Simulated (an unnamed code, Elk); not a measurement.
ZrS: Kohn–Sham core eigenvalues

```
CELL_PARAMETERS angstrom
0.00000 2.62500 2.62500
2.62500 0.00000 2.62500
2.62500 2.62500 0.00000
ATOMIC_POSITIONS crystal
Zr 0.00000 0.00000 0.00000
S 0.50000 0.50000 0.50000
```

Atom numbers follow the list: Zr1, S2.

The cell is COD entry 9008781, as deposited and not checked against the literature; nothing was relaxed. It differs from other determinations.

These are results of DFT, PBE, all-electron APW+lo, Dirac cores, scalar-relativistic bands (Elk 11.2.3 with local patches), not measurements.

Numerical set-up: a Γ-centred 9×9×9 k mesh, Fermi–Dirac smearing of 0.0136 eV, R·Kmax = 8 on the mean sphere radius, lmax = 10, no spin polarisation; Elk's stock basis has no local orbital for empty d or f shells, so empty levels can lie too high; the unnamed code's LAPW agrees with Elk's plain run of this crystal in finding no gap (where the two part, Elk's levels and gaps are left out).

Levels are Kohn–Sham eigenvalues in eV below the Fermi level. Cores are solved by the Dirac equation on point nuclei, without Breit or QED terms; the bands are scalar-relativistic. These are initial-state values: measured binding energies are usually larger (except deep s levels of the heaviest atoms), while splittings and shifts carry over better.

Zr1 (sphere radius 2.47 bohr, 37.69 e inside): 1s 17813.0, 2s 2463.9, 2p1/2 2255.0, 2p3/2 2169.1, 3s 400.02, 3p1/2 322.27, 3p3/2 308.60, 3d3/2 171.57, 3d5/2 169.07

List the core levels of S2.

1s 2401.3, 2s 207.48, 2p1/2 153.10, 2p3/2 151.84.

What are the spin–orbit splittings of the core shells of Zr1?

2p 85.9 eV, 3p 13.7 eV, 3d 2.5 eV.

Shifts from these values (positive: deeper below the Fermi level) under changes of the run:

```tsv
change	Zr1 1s (eV)	Zr1 3d5/2 (eV)	S2 1s (eV)	S2 2p3/2 (eV)
volume scaled by 0.97	-0.11	-0.10	-0.01	+0.01
volume scaled by 1.03	+0.10	+0.09	0.00	-0.02
functional AM05	-24.21	+0.02	?	-0.18
functional LDA	?	+0.05	-8.94	-0.20
```

Give the missing entry: row "functional AM05", column "S2 1s (eV)".

-7.93.

What belongs in the row "functional LDA", column "Zr1 1s (eV)"?

-26.18.

Wall time with 2 atoms in the input: unnamed code, 9.5 s, on one thread of Arm Neoverse V1 (where recorded). The unnamed code was a development build.
